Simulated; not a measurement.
The elements of this relaxed crystal are hidden behind letters.

```
lattice vectors (Å)
   3.0611    0.0000    0.0000
  -1.5306    2.6510    0.0000
   0.0000    0.0000    4.6782
fractional positions
X 0.3333 0.6667 0.7464
X 0.6667 0.3333 0.2536
Z 0.0000 0.0000 0.0000
```

These are results of DFT PBE, scalar-relativistic, plane waves, PAW, not measurements. Settings of the last relaxation (3-atom cell): 420 eV, 18×18×10 k points, Gaussian smearing of 0.10 eV, no spin polarisation.

* Space group: P-3m1 (No. 164)
* Conventional cell: a = 3.061 Å, c = 4.678 Å
* Volume per atom: 12.65 Å³
* Density: 16.61 g/cm³
* Formation energy: +0.04 eV/atom
* Gap on the 18×18×10 mesh of the 3-atom cell: 0 eV (a metal)

Energies are uncorrected and count from the elements' standard states at the same level.

Problem. X is a d-block element of period 6 and Z is a p-block element of period 2. Which elements are they?

Solution. X = W, Z = C, so the formula is W2C, here in the anti-cadmium iodide type. Density times volume gives a mean mass of 16.61 × 12.65/1.6605 = 126.5 u per atom, and this set has 126.6 u. Among the elements that the hints allow, noble gases aside, only these give it. W has 3 C at 2.13 Å and 12 W at 2.90–3.06 Å; C is surrounded by 6 W at 2.13 Å.

Spin–orbit coupling, which can matter for W, is left out. A structure relaxed within its symmetry needn't be a true minimum. Another cell of W2C relaxed alike, in Pnnm (a Materials Project cell), lies 66 meV/atom lower, so this cell isn't the stable form at this level.

Wall-clock times, where recorded: PBE single point (3 atoms), 0.68 s; PBE cell relaxation (2 runs, 3 to 6 atoms), 49 to 78 s each. They ran on one thread of Intel Xeon 6975P-C (Granite Rapids). Launch command: `dft run input.yaml --threads 1 --pin off --max-ram 2560MiB --backend cpu --events-out ev --progress --plain --runs-dir out`. The times give a sense of scale, and aren't a controlled comparison. The hosts were shared, and the program was a development build.
